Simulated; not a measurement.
**LuNiSn: a single-point run**

The task is a single-point run on LuNiSn. The structure is shown as the input types it.

Program: an electronic-structure code. Level of theory: DFT PBEsol, scalar-relativistic, plane waves, PAW; settings changed. These are calculated values, not measurements.

5 further runs of the same task are left out: 1 that didn't finish, 4 set aside as unsound or not needed. Runs told in other sessions of the task aren't counted.

### 1 The starting structure

It takes space group Pnma (No. 62, orthorhombic). The conventional cell has a = 3.640 Å, b = 2.304 Å, c = 3.975 Å, α = 90.00°, β = 90.00°, γ = 90.00°. Lu (site symmetry m) is surrounded by 6 Ni at 1.52 to 1.75 Å and 6 Sn at 1.61 to 1.67 Å. Around Ni (site symmetry m) lie 4 Sn at 1.34 to 1.43 Å and 1 Lu at 1.52 Å. Sn (site symmetry m) is surrounded by 4 Ni at 1.34 to 1.43 Å.

Coordinates:

```xyz
12
Lattice="3.6403 0.0000 0.0000 0.0000 2.3040 0.0000 0.0000 0.0000 3.9752" Properties=species:S:1:pos:R:3 pbc="T T T"
Lu    1.8677    1.7280    2.7714
Lu    0.0476    1.7280    3.1913
Lu    3.5928    0.5760    0.7839
Lu    1.7726    0.5760    1.2037
Ni    0.7561    0.5760    2.3334
Ni    2.5762    0.5760    3.6293
Ni    1.0641    1.7280    0.3459
Ni    2.8842    1.7280    1.6417
Sn    2.9679    0.5760    2.3277
Sn    1.1477    0.5760    3.6350
Sn    2.4926    1.7280    0.3402
Sn    0.6724    1.7280    1.6474
```

### 2 Running it

The input, input.yaml:

```yaml
crystal:
  lattice:
    - [3.64031579, 0.0, 0.0]
    - [0.0, 2.30402923, 0.0]
    - [0.0, 0.0, 3.97515091]
  atoms:
    - { symbol: Lu, position: [0.5130636334, 0.75, 0.6971933441] }
    - { symbol: Lu, position: [0.0130636334, 0.75, 0.8028066559] }
    - { symbol: Lu, position: [0.9869363666, 0.25, 0.1971933441] }
    - { symbol: Lu, position: [0.4869363666, 0.25, 0.3028066559] }
    - { symbol: Ni, position: [0.2076961805, 0.25, 0.5870076541] }
    - { symbol: Ni, position: [0.7076961805, 0.25, 0.9129923459] }
    - { symbol: Ni, position: [0.2923038195, 0.75, 0.0870076541] }
    - { symbol: Ni, position: [0.7923038195, 0.75, 0.4129923459] }
    - { symbol: Sn, position: [0.8152863952, 0.25, 0.5855709857] }
    - { symbol: Sn, position: [0.3152863952, 0.25, 0.9144290143] }
    - { symbol: Sn, position: [0.6847136048, 0.75, 0.0855709857] }
    - { symbol: Sn, position: [0.1847136048, 0.75, 0.4144290143] }
basis:
  ecutwfc: 420
kpoints:
  mp_grid: { grid: [6, 8, 4] }
hamiltonian:
  xc: pbesol
scf:
  occupations: { method: gaussian, width: 0.05 }
  max_iter: 80
output:
  forces: true
  eigenvalues: true
  stress: true
```

On the command line:

```sh
> dft run input.yaml --threads 8 --pin off --max-ram 14336MiB --backend cpu --events-out ev --progress --plain --runs-dir out
```

**Question.** How will this run end, and is anything wrong with its input?

The program finished normally. It gives a pressure of 13634 GPa and a largest force of 51.0 eV/Å, which is large; a structure far from rest gives such values too, whatever the setting.

The structure is squeezed far below its natural size. The shortest distance in the input is 1.34 Å, between atoms 5 (Ni) and 12 (Sn).

What to do: use the intended lattice or bond lengths.

Cost: of two timed runs behind this (inputs of 12 atoms), the shorter needed 36 s of wall time and the longer 3.1 min, on 8 threads of Intel Xeon Platinum 8259CL (Skylake/Cascade Lake). Among them: PBEsol cell relaxation, 3.1 min. The hosts were shared with other jobs. The program was a development build.
